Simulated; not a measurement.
# NbB2 (P6/mmm) in the unnamed code: a series of runs

The runs below take NbB2 through relaxation of cell and atoms, single point, with HSE06, PBE0.

Program: the unnamed code. These are calculated values, not measurements. Logs are shortened: lines on timing, memory, paths and dates and some standing lists are left out, and cuts for length are marked.

## (1) The structure

The structure is hexagonal, space group P6/mmm (No. 191). Conventional cell: a = 3.086 Å, b = 3.086 Å, c = 3.306 Å, α = 90.00°, β = 90.00°, γ = 120.00°. Nb (site symmetry 6/mmm) is surrounded by 12 B at 2.43 Å. Around B (site symmetry -6m2) lie 3 B at 1.78 Å.

## (2) Relaxation of cell and atoms, HSE06

File input:

```
crystal:
  lattice:
    - [3.086, 0.0, 0.0]
    - [-1.543, 2.6725543961, 0.0]
    - [0.0, 0.0, 3.306]
  atoms:
    - { symbol: Nb, position: [0.0, 0.0, 0.0] }
    - { symbol: B, position: [0.6666666667, 0.3333333333, 0.5] }
    - { symbol: B, position: [0.3333333333, 0.6666666667, 0.5] }
hamiltonian:
  xc: hse06
  pseudopotentials: { kind: paw }
kpoints:
  mp_grid: { grid: [6, 6, 6] }
scf:
  occupations: { method: fermi_dirac, width: 0.05 }
output:
  forces: true
  stress: true
  eigenvalues: true
  write_density: true
  write_potential: true
  elf: true
  volumetric_format: npy
relax:
  f_tol: 0.01
  max_steps: 40
  cell: { stress_tol: 0.05 }
```

Potentials or basis: unnamed-code PAW.

The program printed:

```text
GPUs: using 1 of 1 available (devices: 1).
Engine: dft, x86_64-unknown-linux-gnu
Pseudopotentials: kind: paw
Pseudopotential: Nb, paw, valence charge 13, recommended cutoff 420 eV (normal), Nb.paw
Pseudopotential: B, paw, valence charge 3, recommended cutoff 420 eV (normal), B.paw
Functional definition: HSE06
  parameter a = 0.25
  parameter omega = 0.11/bohr
  exchange = pbe_x - a*pbe_x_sr(omega) + a*exact_x_sr(omega)
  correlation = pbe_c
device memory: the entry about to start is reckoned to put 0.4 GiB on a device that reports 24.4 GiB free (of which the cap on the GPU budget leaves the run 18.0 GiB)
GPU FFT provider: cuFFT
GPU libraries: cuBLAS 13.8.2, cuFFT 12.4.0, cuSOLVER 12.3.4
Crystal: 3 atoms, lattice volume = 27.266 Å³
Basis set: ecut = 420 eV, 551 PW (Γ), exchange–correlation on 48×48×48 points (8 copies of the dense FFT grid, shifted against one another)
Bands: 14, of which v1, the nominal top of the filled ones, is band 10 counted from 1 (9 counted from 0)
Symmetry: 24 space group operations
Space group: P6/mmm (ITA 191), of the structure as read, at distance tolerance 3.0e-5 Å
k-points: 28 of 216
Non-local potential: Nb, projectors of the file, l = 0: 3, l = 1: 2, l = 2: 2, l = 3: 1
Non-local potential: B, projectors of the file, l = 0: 2, l = 1: 2, l = 2: 1
PAW form: soft (Blöchl's): semilocal exchange-correlation on the pseudo side does not see the compensation charge
PAW frozen core: Nb, regenerated for the run's functional, and the local potential with it (the file was generated under x = pbe(κ = 0.804, μ = 0.2195149727645171), c = pbe(β = 0.06672455060314922))
PAW frozen core: B, regenerated for the run's functional, and the local potential with it (the file was generated under x = pbe(κ = 0.804, μ = 0.2195149727645171), c = pbe(β = 0.06672455060314922))
PAW one-centre angular grid: Nb, 590 points (default); XC on 64 Gauss nodes
PAW one-centre angular grid: B, 110 points (default); XC on 64 Gauss nodes
Initial density: superposition of atomic densities (neutral atoms: chi_scale 0, normalization atom), corrected by the library's trained network
Initial wavefunctions: pseudopotential atomic-orbital guess
GPU buffer pool allocated for 13824 grid points (all kernels)
GPU transforms: local potential and band sums: pruned to the plane-wave sphere, on 24×24×24
Functional: x = pbe(κ = 0.804, μ = 0.2195149727645171), c = pbe(β = 0.06672455060314922), warm-up for x = pbe(κ = 0.804, μ = 0.2195149727645171) + 0.25 (exact − pbe) at short range (hse, ω = 0.20786987370883472 Å⁻¹), c = pbe(β = 0.06672455060314922); HSE06 as pw.x's `hse` composes it (authors' and Libxc's form: `xc: wpbeh`)
SCF iter   1: F=—  HF=-4866.279638 eV  |F-HF|=—  |Δ(HF+E_count)|=         —  Δρ=2.74e-3  dr2=1.59e-3  ethr=1.77e-3  ⟨swp⟩=5.5  Hψ=1632  notcnv=0
preconditioner: auto → none  [metal: Δε(μ)=0.103 eV  Ē_g=9.457 eV  σ=0.050 eV  W_gap=0.39  n_scr=8 (ndim 8)  ℏωp=23.6 eV  f_vac=0.000  D(μ)=1.08/eV (n_scr^D=8)  sad-step TF]
SCF iter   2: F=—  HF=-4866.279635 eV  |F-HF|=—  |Δ(HF+E_count)|=   2.75e-6  Δρ=1.70e-3  dr2=7.69e-4  ethr=8.38e-6  ⟨swp⟩=3.2  Hψ=894  notcnv=0  defer=3
iter 3 solved again at ethr=4.44e-8 eV; its pass at ethr=4.05e-6 eV (dr2=8.43e-6 eV) is discarded
SCF iter   3: F=—  HF=-4866.279481 eV  |F-HF|=—  |Δ(HF+E_count)|=   1.54e-4  Δρ=2.39e-4  dr2=8.82e-6  ethr=4.44e-8  ⟨swp⟩=3.1  Hψ=1545  notcnv=0
[... 203 lines left out ...]
hybrid outer 2: dexx = +1.194e-12 eV, tail = 6.75e-13 eV, Δε = 2.12e-6 eV (about 1.44e-7 eV left of the loop's levels)
relax step   5: F+E_penalty+E_count = -4868.70293351 eV  Δ(F+E_penalty+E_count) = -7.478e-5 eV  max|allowed force component| = 1.184e-15 eV/Å  Δτ_max = 0.0000 Å  P = +0.004 GPa  Ω = 27.351 Å³  stress off target by 7.33e-3 GPa  SCF on the basis re-selected at this cell (its energy is not comparable with the rows above)  (6 SCF iters)
basis re-selected at this cell: Δ(F+E_penalty+E_count) = -7.478e-5 eV, ΔP = +0.004 GPa vs the last step (what re-selecting the basis moved, of the pressure what is left beyond the Pulay correction that the steps carried, after the strain that the cell walked since its last selection, with what the two solves' SCF thresholds leave and, on support functions, any second-order correction that the steps lacked; it is no measure of the basis error at this ecutwfc). This SCF's stress stands 7.33e-3 GPa from its target on what of the cell is left free (relax.cell.stress_tol is 5.00e-2 GPa) and its largest allowed force component is 1.18e-15 eV/Å (relax.f_tol is 1.00e-2 eV/Å): within both
hybrid SCF converged: 2 outer / 6 inner (+0 warm-up), last move |dexx| = 1.19e-12 eV, tail = 6.75e-13 eV
Stability not checked: this state was not tested for a lower state beside it, because the functional holds exact exchange (a hybrid, or Hartree-Fock), whose exchange loop this test does not read (fock_operator; see scf.lower_state_search)
Free energy (F): -4868.702934 eV
Frozen-core exchange: fock
Harris-Foulkes:  -4868.702934 eV  (|F-HF|=9.09e-13)
Internal energy: -4868.696348 eV  (E = F + TS)
E sigma→0 (E₀):  -4868.699641 eV
Entropy (-TS):   -0.006585 eV (-2.195 meV/atom)
Fermi energy:    18.839614 eV
--- Per-component energies (eV) ---
  E_band       = -47.178977
  E_kinetic    = 497.586972
  E_local      = -695.269750  (includes V_loc(G=0)·N_el)
  E_nonlocal   = 138.564822
  E_hartree    = 223.780053
  E_xc         = -196.078624
  E_vxc        = -234.682655  (∫ρ·V_xc dr)
  E_exx        = -47.418991  (= α·E_x^exact, valence–valence)
  E_paw        = -3231.607118  (= ΣΔE_a)
  E_vpaw       = -106.100491  (= ΣTr[D̂ρ^β])
  E_aug_tail   = 0.000005  (compensation charges beyond the density's cutoff)
  E_ewald      = -1557.811031
  E_core_change = -0.442685  (= ΣΔE_core)
  E_smearing   = -0.006585  (= −TS)
  E_closure    = 0.000000  (closes the sum)
  Σ components = -4868.702934   (vs F -4868.702934, Δ=-9.09e-13)
--- Forces (eV/Å), atoms counted from 1 ---
  atom   1  Nb     0.00000000     0.00000000     0.00000000
  atom   2  B     -0.00000000    -0.00000000    -0.00000000
  atom   3  B      0.00000000     0.00000000     0.00000000
  max |Σ_I F_I| component: 3.70e-17 eV/Å
--- Stress (GPa, compression-positive) ---
        0.007331       0.000000      -0.000000
        0.000000       0.007331       0.000000
        0.000000       0.000000      -0.003368
  P = ⅓ Tr σ = 0.0038 GPa (0.038 kbar)
--- Band table (eV; the first three rows and the last of 28) ---
  k-point 0: bands = ["-40.9398", "-15.7351", "-15.2461", "-15.2461", "2.4617", "13.6595", "13.6595", "13.8757", "15.0115", "20.4208", "20.4208", "22.5476", "22.5476", "23.5288"]
  k-point 1: bands = ["-40.9330", "-15.8490", "-15.2367", "-15.2367", "2.9529", "12.2282", "14.0232", "14.0232", "16.5172", "18.9369", "18.9369", "21.4645", "21.4645", "23.5543"]
  k-point 2: bands = ["-40.9193", "-16.0701", "-15.2181", "-15.2181", "4.1730", "10.0693", "15.0941", "15.0941", "17.4057", "17.4057", "18.5861", "19.2432", "19.2432", "23.5136"]
  k-point 27: bands = ["-40.7939", "-15.9334", "-15.8045", "-15.8045", "7.0809", "7.0809", "11.6208", "13.6723", "13.6723", "21.6442", "24.1872", "24.1872", "24.6125", "24.6125"]
--- Relaxed structure (4 steps of the walk, 4 accepted, 1 SCFs on fresh bases) ---
  F+E_penalty+E_count = -4868.70293351 eV   max|allowed force component| = 1.184e-15 eV/Å   (the final SCF, on the basis selected at the relaxed cell)
  cell:  # Å, volume = 27.3512 Å³
    - [3.0933642044641783, 1.263789103591229e-32, -7.898681897445181e-34]
    - [-1.5466821022320891, 2.678931984223419, 3.6175377856471405e-20]
    - [-8.461776523930685e-34, 4.4749622072610356e-20, 3.300529216231368]
  atoms:
    - { symbol: Nb, position: [-1.9015662947649087e-34, 8.007029393158478e-36, 0.0] }
    - { symbol: B, position: [0.6666666666666665, 0.33333333333333326, 0.5] }
    - { symbol: B, position: [0.33333333333333326, 0.6666666666666665, 0.5] }
```

rho_z.tsv:

```text
# z_ang	rho[e/angstrom^3]
# format = dft-planar-average/11
# lattice	3.093364204	0.000000000	-0.000000000
# lattice	-1.546682102	2.678931984	0.000000000
# lattice	-0.000000000	0.000000000	3.300529216
# sites	3
# site	41	-0.000000000	0.000000000	0.000000000
# site	5	1.546682102	0.892977328	1.650264608
# site	5	0.000000000	1.785954656	1.650264608
0.000000	1.203447e0
0.137522	1.176718e0
0.275044	1.085761e0
0.412566	9.260910e-1
0.550088	7.346328e-1
0.687610	5.725053e-1
[... 16 lines left out ...]
3.025485	1.085761e0
3.163007	1.176718e0
```

It took 79 s on 1 × NVIDIA H100 80GB HBM3 with 2 threads of AMD EPYC 7R13 (Zen 3), shared host; peak memory 2 GiB.

Results:

```
Free energy                            : -4868.7029 eV
Relaxed volume                         : 9.12 Å³/atom
Relaxed cell                           : a = 3.093 Å, b = 3.093 Å, c = 3.301 Å, α = 90.00°, β = 90.00°, γ = 120.00°
Space group after relaxing (to 0.05 Å) : P6/mmm (No. 191)
Energy gained by relaxing              : 0.2 meV/atom
Ionic steps                            : 5
Pressure after relaxing                : 0.0 GPa
Band gap on the k mesh                 : none (metal or under the smearing width)
```

The path:
```tsv
step	energy change (eV)	largest force (eV/Å)	volume (Å³)
1	0.0000	0.0000	27.27
2	-0.0003	0.0000	27.36
3	-0.0004	0.0000	27.36
4	-0.0004	0.0000	27.35
5	-0.0005	0.0000	27.35
```

Final structure:
```
Nb B
1.0
     3.09336    0.00000    0.00000
    -1.54668    2.67893    0.00000
     0.00000    0.00000    3.30053
Nb B
1 2
Direct
  0.00000 0.00000 0.00000
  0.66667 0.33333 0.50000
  0.33333 0.66667 0.50000
```

Caveat: the k mesh is coarse (spacing up to 0.39 Å⁻¹), so the values aren't converged, least of all with exact exchange; the plane-wave basis is chosen anew once the cell has moved, so the energies of steps on either side of that aren't comparable; the PAW data sets come from PBE, with cores solved anew for the run's functional, which leaves a small shift of forces and pressure.

## (3) Single point, PBE0

input, as its differences from that of step 2:

```diff
@@ -10,6 +10,6 @@
 hamiltonian:
-  xc: hse06
+  xc: pbe0
   pseudopotentials: { kind: paw }
 kpoints:
-  mp_grid: { grid: [6, 6, 6] }
+  mp_grid: { grid: [8, 8, 6] }
 scf:
@@ -20,9 +20 @@
   eigenvalues: true
-  write_density: true
-  write_potential: true
-  elf: true
-  volumetric_format: npy
-relax:
-  f_tol: 0.01
-  max_steps: 40
-  cell: { stress_tol: 0.05 }
```

Potentials or basis: unnamed-code PAW.

Run time: 26 s. Hardware: 1 × NVIDIA H100 80GB HBM3 with 2 threads of AMD EPYC 7R13 (Zen 3), shared host; peak memory 2.5 GiB.

It converged, with:

```
Free energy            : -4868.3998 eV
Pressure               : 0.8 GPa
Band gap on the k mesh : none (metal or under the smearing width)
```

Stress tensor (GPa, compression positive):
```
1.25 0.00 0.00
0.00 1.25 0.00
0.00 0.00 0.02
```

Levels at points of the mesh, in eV from the Fermi level:
```
             k point  band 7  band 8  band 9  band 10  band 11  band 12
  (0.00, 0.00, 0.00)   -5.76   -5.64   -4.45     1.61     1.61     3.85
 (0.00, 0.00, -0.50)   -2.88   -2.88   -2.49    -2.49    -1.95    -1.95
 (0.00, -0.50, 0.00)   -6.78   -5.82   -5.65     0.48     1.92     3.27
(0.00, -0.50, -0.50)   -7.91   -7.49   -4.83     2.88     3.68     4.09
```

Caveat: the PAW data sets come from PBE, with cores solved anew for the run's functional, which leaves a small shift of forces and pressure; the thresholds are loose for stress.

## (4) Relaxation of cell and atoms, PBE0

input, as its differences from that of step 3:

```diff
@@ -13,3 +13,3 @@
 kpoints:
-  mp_grid: { grid: [8, 8, 6] }
+  mp_grid: { grid: [6, 6, 6] }
 scf:
@@ -20 +20,5 @@
   eigenvalues: true
+relax:
+  f_tol: 0.01
+  max_steps: 40
+  cell: { stress_tol: 0.05 }
```

Wall time 58 s (1 × NVIDIA H100 80GB HBM3 with 2 threads of AMD EPYC 7R13 (Zen 3), shared host); peak memory 2 GiB.

Results (log left out):

```
Free energy                            : -4868.4165 eV
Relaxed volume                         : 9.11 Å³/atom
Relaxed cell                           : a = 3.093 Å, b = 3.093 Å, c = 3.299 Å, α = 90.00°, β = 90.00°, γ = 120.00°
Space group after relaxing (to 0.05 Å) : P6/mmm (No. 191)
Energy gained by relaxing              : 0.2 meV/atom
Ionic steps                            : 4
Pressure after relaxing                : 0.0 GPa
Band gap on the k mesh                 : none (metal or under the smearing width)
```

The path:
| step | energy change (eV) | largest force (eV/Å) | volume (Å³) |
| --- | --- | --- | --- |
| 1 | 0.0000 | 0.0000 | 27.27 |
| 2 | -0.0006 | 0.0000 | 27.32 |
| 3 | -0.0006 | 0.0000 | 27.34 |
| 4 | -0.0007 | 0.0000 | 27.34 |

Final structure:
```
Nb B
1.0
     3.09330    0.00000    0.00000
    -1.54665    2.67888    0.00000
     0.00000    0.00000    3.29889
Nb B
1 2
Direct
  0.00000 0.00000 0.00000
  0.66667 0.33333 0.50000
  0.33333 0.66667 0.50000
```

Levels at points of the mesh, in eV from the Fermi level:
```
             k point  band 5  band 6  band 7  band 8  band 9  band 10  band 11  band 12  band 13  band 14
  (0.00, 0.00, 0.00)  -16.92   -5.68   -5.68   -5.47   -4.28     1.85     1.85     4.02     4.02     4.95
 (0.00, 0.00, -0.50)  -14.28  -10.53   -2.76   -2.76   -2.35    -2.35    -1.83    -1.83     1.19     4.89
 (0.00, -0.50, 0.00)  -12.68  -11.91   -6.59   -5.68   -5.55     0.69     2.09     3.39     4.09     6.67
(0.00, -0.50, -0.50)  -13.63  -10.00   -7.80   -7.33   -4.71     3.06     3.81     4.18     6.16     6.21
```

Caveat: the k mesh is coarse (spacing up to 0.39 Å⁻¹), so the values aren't converged, least of all with exact exchange; the plane-wave basis is chosen anew once the cell has moved, so the energies of steps on either side of that aren't comparable; the PAW data sets come from PBE, with cores solved anew for the run's functional, which leaves a small shift of forces and pressure.

## (5) Overview

| task | level | cell | k mesh | mesh quality | gap on the mesh (eV) | pressure (GPa) | relaxed volume (Å³/atom) |
| --- | --- | --- | --- | --- | --- | --- | --- |
| relaxation of cell and atoms | HSE06 | relaxed | 6 × 6 × 6 | coarse | none | 0.0 | 9.12 |
| single point | PBE0 | as given | 8 × 8 × 6 | not flagged | none | 0.8 | - |
| relaxation of cell and atoms | PBE0 | relaxed | 6 × 6 × 6 | coarse | none | 0.0 | 9.11 |

Alike in all rows: potentials or basis unnamed-code PAW; no spin polarisation; cutoff (eV) 420; smearing fermi-dirac 0.05 eV.

Caveats: some runs use coarse meshes; the PAW data sets come from PBE, with cores solved anew for the run's functional, which leaves a small shift of forces and pressure; the plane-wave basis is chosen anew once the cell has moved, so the energies of steps on either side of that aren't comparable (some runs); the thresholds are loose for stress (some runs).

Absolute energies hang on the potentials; compare differences alone.
